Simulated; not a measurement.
# WN2: a fit and a missing row

WN2, P-6m2, a = 2.925 Å, c = 3.913 Å. The structure is a Materials Project entry; whether it is the stable form wasn't checked. The program: PBE, PAW, 420 eV, Γ-centred 12×12×8 mesh on 3 atoms, Gaussian smearing 0.02 eV; no spin polarisation. Shape and atoms are relaxed at each volume; pressure is positive in compression.

```tsv
V (Å³/atom)	P (GPa)
8.506	57.53
8.796	39.53
9.086	24.19
9.375	11.13
9.665	0.01
9.955	-9.47
10.245	?
10.632	-26.43
```

**Question.** Take V0 = 9.665 Å³/atom, count pressures from its P0 = 0.01 GPa, fit the third-order Birch–Murnaghan form to the other rows, and predict the missing pressure.

**Answer.** With the Eulerian strain f = ½[(V0/V)^(2/3) − 1] and y = (P − P0)/[3f(1 + 2f)^(5/2)], the form is the line y = B0 + 1.5 B0 (B0′ − 4) f. Rows (f, y): 0.04445, 348.6; 0.03241, 347.4; 0.02102, 345.9; 0.01026, 343.4; -0.00976, 340.1; -0.03080, 335.4. Means f = 0.01126, y = 343.47; Σ(Δf)² = 0.003856, ΣΔfΔy = 0.6874; the slope is their ratio. y = 341.5 + 178.3 f GPa, so B0 = 341.5 GPa and B0′ = 4 + 2 × (178.3)/(3 × 341.5) = 4.35. At V = 10.245, f = -0.01905, y = 338.10 and P = -17.52 GPa. The run gave -17.54 GPa, so the fit is 0.02 GPa too high, within the rms miss on the fitted rows (0.06 GPa).

Spin–orbit coupling is left out, which can shift energies with elements as heavy as these.

Wall-clock times with 3 atoms in the input, where recorded: PBE fixed-volume relaxation (7 runs), 37 to 47 s each on one thread of Arm Neoverse V1; PBE cell relaxation, 70 s on one thread of Intel Xeon at 2.5 GHz (Skylake/Cascade Lake). The times give a sense of scale, and aren't a controlled comparison. The hosts were shared, and the program was a development build.
